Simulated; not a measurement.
# LiPt2: compression at zero temperature

One table from this session's results is given with a row withheld; the runs are named, their logs left out.

Method: DFT PBEsol, scalar-relativistic, plane waves, PAW.

2 further runs of the same task are left out: 2 set aside as unsound or not needed.

## The system as given

Symmetry: Fd-3m, No. 227, cubic system. The conventional cell has a = 7.348 Å, b = 7.348 Å, c = 7.348 Å, α = 90.00°, β = 90.00°, γ = 90.00°. Around Li (site symmetry -43m) lie 12 Pt at 3.05 Å and 4 Li at 3.18 Å. Pt (site symmetry -3m) has 6 Pt at 2.60 Å and 6 Li at 3.05 Å in its first shell of neighbours.

As a file:

```xyz
6
Lattice="0.0000 3.6738 3.6738 3.6738 0.0000 3.6738 3.6738 3.6738 0.0000" Properties=species:S:1:pos:R:3 pbc="T T T"
Li    3.6738    3.6738    3.6738
Li    5.5107    5.5107    5.5107
Pt    0.9184    0.9184    0.9184
Pt    0.9184    2.7553    2.7553
Pt    2.7553    2.7553    0.9184
Pt    2.7553    0.9184    2.7553
```

It is the result of an earlier relaxation at this level (volume 16.53 Å³/atom; gap on the mesh: none (metal)).

The first run:

The input, input.yaml:

```yaml
crystal:
  lattice:
    - [0.0, 3.6857921618, 3.6857921618]
    - [3.6857921618, 0.0, 3.6857921618]
    - [3.6857921618, 3.6857921618, 0.0]
  atoms:
    - { symbol: Li, position: [0.5, 0.5, 0.5] }
    - { symbol: Li, position: [0.75, 0.75, 0.75] }
    - { symbol: Pt, position: [0.125, 0.125, 0.125] }
    - { symbol: Pt, position: [0.625, 0.125, 0.125] }
    - { symbol: Pt, position: [0.125, 0.125, 0.625] }
    - { symbol: Pt, position: [0.125, 0.625, 0.125] }
basis:
  ecutwfc: 420
kpoints:
  mp_grid: { grid: [8, 8, 8] }
hamiltonian:
  xc: pbesol
scf:
  occupations: { method: gaussian, width: 0.1 }
output:
  forces: true
  stress: true
  eigenvalues: true
  write_density: true
  write_potential: true
  elf: true
  volumetric_format: npy
relax:
  adjacent_minimum: "off"
  f_tol: 0.008
  max_steps: 50
  cell: { stress_tol: 0.08, p_target: -1.0 }
```

On the command line:

```
> dft run input.yaml --threads 1 --pin off --max-ram 2560MiB --backend cpu --events-out ev --progress --plain --runs-dir out
```

Steps of the session up to this table: -1 GPa; Relaxing at 1 GPa; Target pressure 4 GPa; Target pressure 12 GPa; Relaxing at 25 GPa; Target pressure 50 GPa; Target pressure 90 GPa.

One table of the session follows, with a row left open; its other results are not shown here.

Lengths are those of the vectors of the cell that was run:

| P (GPa) | V (Å³/atom) | a (Å) | b (Å) | c (Å) | ΔH (eV/atom) |
| --- | --- | --- | --- | --- | --- |
| -1 | 16.64 | 5.207 | 5.207 | 5.207 | -0.103 |
| 0 | 16.53 | 5.196 | 5.196 | 5.196 | 0.000 |
| 1 | ? | ? | ? | ? | ? |
| 4 | 16.12 | 5.153 | 5.153 | 5.153 | 0.408 |
| 12 | 15.47 | 5.083 | 5.083 | 5.083 | 1.196 |
| 25 | 14.66 | 4.992 | 4.992 | 4.992 | 2.416 |
| 50 | 13.55 | 4.863 | 4.863 | 4.863 | 4.607 |
| 90 | 12.40 | 4.721 | 4.721 | 4.721 | 7.836 |

**Question.** Estimate the row for P (GPa) = 1.

Worked estimate for «V (Å³/atom)». A straight line through the neighbours (0, 16.53) and (4, 16.12) gives 16.53 + (16.12 − 16.53) × (1 − 0) / (4 − 0) = 16.43; a parabola fitted to 4 rows on both sides gives 16.42.

As computed: V (Å³/atom): 16.42; a (Å): 5.185; b (Å): 5.185; c (Å): 5.185; ΔH (eV/atom): 0.103. In «V (Å³/atom)» the line misses by +0.01 and the parabola by 0.00.

ΔH is E + PV over the energy at zero pressure; a, b and c are the vectors of the computed cell. 

Run times: 8 timed runs behind this (inputs of 6 atoms) took 13 to 37 s of wall time each (median 23 s), on one thread of Arm Neoverse V2 or Intel Xeon 6975P-C (Granite Rapids). Of these: PBEsol cell relaxation, 15 s. The hosts were shared, and the program was a development build.
